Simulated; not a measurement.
**TiZn: enthalpy against pressure**

TiZn, Pm-3m, a = 3.145 Å. The structure is a Materials Project entry; whether it is the stable form wasn't checked. The program: PBE, PAW, 420 eV, Γ-centred 14×14×14 mesh on 2 atoms, Gaussian smearing 0.10 eV; no spin polarisation. Cell and atoms are relaxed at each pressure, and no other structure is tried, so the rows at high pressure may lie past a change of phase. y is the enthalpy over the state at zero pressure; there V0 = 15.559 Å³/atom. The pressures are the targets, met within 0.07 GPa.

```
P (GPa) y (eV/atom)
   -1.0      -0.0975
    0.0       0.0000
    1.0       0.0967
    4.0       0.3819
   12.0       1.1129
   25.0            ?
   50.0       4.2027
   90.0       7.0505
```

Fit y = c1 P + c2 P² + c3 P³ to the other rows, say what c1 and c2 mean, and predict the missing value.

Least squares on the rows shown. y = 0.096262 P − 0.00030051 P² + 1.1262×10⁻⁶ P³. Since dH/dP = V, c1 is V0: 0.096262 eV/GPa × 160.2 = 15.421 Å³ against 15.559; c2 = −V0/(2B0) gives B0 = 160 GPa, where a Birch–Murnaghan fit to the volumes of the same runs (not shown) gives 114 GPa: a cubic over this range folds the higher terms into c2. Above P = −c2/(3 c3) = 89 GPa the cubic's slope, the volume, would rise with pressure, so the form fails there. At P = 25.0 the fit asked for gives 2.2363 eV/atom. The run gave 2.2293 eV/atom, so the fit is 0.0070 eV/atom too high, 0.098 % of the span of the series, against an rms of 0.0009 eV/atom on the fitted rows. With a term in P⁴ added, a fit to the same known rows predicts 2.2267 eV/atom, so most of the miss is curvature that the known rows already hold.

Cost: 8 of the runs behind this (inputs of 2 atoms) needed 5.3 to 27 s of wall time each (median 8.8 s), on one thread of Arm Neoverse N1 (where recorded). For example: PBE cell relaxation, 27 s. Launch command of the longest: `dft run input.yaml --threads 1 --pin off --max-ram 1331MiB --backend cpu --events-out ev --progress --plain --runs-dir out`. Some hosts were shared with other jobs. The program was a development build.
